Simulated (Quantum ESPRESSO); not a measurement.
GdMg under changes of volume

One of the cells (27.959 Å³/atom); the others are scaled copies at fixed shape and fractional positions:

```
Gd Mg
1.0
     3.82400    0.00000    0.00000
     0.00000    3.82400    0.00000
     0.00000    0.00000    3.82400
Gd Mg
1 1
Direct
  0.00000 0.00000 0.00000
  0.50000 0.50000 0.50000
```

- Program: Quantum ESPRESSO 7.5
- Functional: PBE
- Potentials or basis: SSSP 1.3 efficiency PBE
- Cutoff: 748 eV
- Density cutoff: 5987 eV
- k mesh: 7 × 7 × 7
- Occupations: fermi-dirac, width 0.05 eV
- Spin: collinear spin, ferromagnetic start
- Starting moments: [7.0, 0.0] μB

```csv
volume (Å³/atom),energy over the lowest point (meV/atom),pressure (GPa)
26.282,15.85,2.9
26.841,7.37,1.9
27.400,2.18,1.0
27.959,0.00,0.2
28.518,0.56,-0.6
29.077,3.63,-1.2
29.637,?,?
```

Problem. What does the run at 29.637 Å³/atom give?

Solution. Energy over the lowest point 9.02 meV/atom; pressure -1.8 GPa.

Worked out: A Birch-Murnaghan fit of order 3 (a polynomial in V^(-2/3)) to the other rows has its minimum at 28.12 Å³/atom with B0 = V·E''(V) = 39 GPa and B' = 3.6. It gives 9.00 meV/atom at 29.637 Å³/atom, against the run's 9.02, and -dE/dV = -1.8 GPa, against -1.8.

Energies are extrapolated to zero smearing.

Caveats: without U or exact exchange the f levels are misplaced, which can close gaps and shift moments and volumes.

Run times: 7 timed runs behind this (PBE single point; inputs of 2 atoms) took 99 s to 3 min of wall time each (median 2 min), on one thread of Arm Neoverse V2. Launch command: `OMP_NUM_THREADS=1 pw.x -in pw.in > pw.out`. The hosts were shared, so the times are rough.
